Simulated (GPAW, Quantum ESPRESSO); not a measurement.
This is a calculation of TaW for GPAW 26.7.0 (ASE script). Atoms were shifted at random by some hundredths of an Å from the given cell, which wasn't relaxed again for these runs. The cell comes from a database or a generator and needn't be the stable form of this composition.

The input run.py:

```python
from ase import Atoms
from ase.dft.bandgap import bandgap
from ase.io import write
from ase.units import GPa
from gpaw import GPAW, PW, setup_paths

setup_paths.insert(0, '.')

atoms = Atoms(['W', 'Ta'],
              cell=[[1.61412879, -2.3070255, 0.0],
                    [1.61412879, 2.3070255, 0.0],
                    [0.0, 0.0, 4.52139841]],
              scaled_positions=[[0.505684, 0.511842, 0.510714],
                                [0.00228, 0.008619, 0.00728]],
              pbc=True)

calc = GPAW(mode=PW(600),
            xc='PBEsol',
            kpts={'size': (10, 10, 6), 'gamma': True},
            occupations={'name': 'fermi-dirac', 'width': 0.05},
            nbands=26,
            convergence={'density': 1e-05, 'energy': 1e-05},
            maxiter=150,
            txt='gpaw.txt')
atoms.calc = calc
energy = atoms.get_potential_energy()
forces = atoms.get_forces()
stress = atoms.get_stress()
calc.write('gs.gpw')
write('result.traj', atoms)
print(f'Energy: {energy:.6f} eV')
print('Forces (eV/A):')
print(forces.round(4))
print('Stress (GPa):', (stress / GPa).round(3))
print('Fermi level:', round(calc.get_fermi_level(), 4), 'eV')
print(f'Gap: {bandgap(calc)[0]:.4f} eV, direct: {bandgap(calc, direct=True)[0]:.4f} eV')
```

Potentials or basis: PAW data sets generated in the run's folder for this functional, pw.

Run with:

```console
$ gpaw-setup -f PBEsol Ta W
$ OMP_NUM_THREADS=1 python run.py
```

Q: What does the same run look like in Quantum ESPRESSO 7.5? Potentials or basis there: GBRV 1.5 PBEsol, cutoff 762 eV.

A: As run (cutoffs and basis follow the program's own potentials, and thresholds, step limits or extra output files can differ):

Contents of pw.in:

```
&CONTROL
  calculation = 'scf'
  prefix = 'pwscf'
  outdir = './tmp'
  pseudo_dir = './pseudo'
  tprnfor = .true.
  tstress = .true.
  disk_io = 'nowf'
/
&SYSTEM
  ibrav = 0
  nat = 2
  ntyp = 2
  ecutwfc = 56
  ecutrho = 448
  nbnd = 21
  occupations = 'smearing'
  smearing = 'fd'
  degauss = 0.00367493
/
&ELECTRONS
  conv_thr = 4d-10
  electron_maxstep = 120
  mixing_beta = 0.5
/
ATOMIC_SPECIES
W    183.8400 w_pbesol_v1.2.uspp.F.UPF
Ta   180.9479 ta_pbesol_v1.uspp.F.UPF
CELL_PARAMETERS angstrom
   1.6141287900   -2.3070255000    0.0000000000
   1.6141287900    2.3070255000    0.0000000000
   0.0000000000    0.0000000000    4.5213984100
ATOMIC_POSITIONS crystal
W      0.5056840000    0.5118420000    0.5107140000
Ta     0.0022800000    0.0086190000    0.0072800000
K_POINTS automatic
10 10 6 0 0 0
```

Potentials or basis: GBRV 1.5 PBEsol.

The run is started by

```sh
$ OMP_NUM_THREADS=1 mpirun -n 2 pw.x -nk 2 -in pw.in > pw.out
```

Both were run:

|  | GPAW | Quantum ESPRESSO |
| --- | --- | --- |
| Pressure | -4.9 GPa | -5.0 GPa |
| Largest force | 0.205 eV/Å | 0.205 eV/Å |
| Energy over the undisturbed cell | 1.0 meV/atom | 1.0 meV/atom |

Pressure is positive in compression.

Wall-clock times with 2 atoms in the input: PBEsol single point in Quantum ESPRESSO, 2.5 min on 2 MPI ranks of Intel Xeon at 2.5 GHz (Skylake/Cascade Lake). The times give a sense of scale. The hosts were shared with other jobs, which can slow a run.
